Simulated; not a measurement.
Level of theory: DFT r2SCAN, scalar-relativistic, plane waves, PAW. All cells share a 500 eV cutoff and Γ-centred k meshes spaced at most 0.3 Å⁻¹ (0.19 for metals, 2π included).

Temperature and zero-point effects are left out. Larger cells and other orderings weren't all tried, so the list isn't exhaustive. The k mesh leaves about 4 meV/atom of noise in metals. No run is spin-polarised.

22 distinct structures were compared, and only named types are asked about.

Task: Which is lower for Ga, the alpha-boron or the alpha-mercury structure, and by how much?

Result: The alpha-boron structure, by 40 meV/atom. It takes 21.6 Å³/atom against 18.4.

Task: Which is lower for Ga, the alpha-boron or the alpha-gallium structure, and by how much?

Result: The alpha-gallium structure, by 55 meV/atom. It takes 19.2 Å³/atom against 21.6.

Task: Which is lower for Ga, the alpha-gallium or the fcc structure, and by how much?

Result: The alpha-gallium structure, by 141 meV/atom. It takes 19.2 Å³/atom against 17.8.

Run times: 26 of the runs behind this (r2SCAN cell relaxation) took 14 s to 17 min of wall time each (median 2.2 min), on 1 to 4 threads of various Arm Neoverse and Intel Xeon processors (where recorded). Some hosts were shared, and the program was a development build.
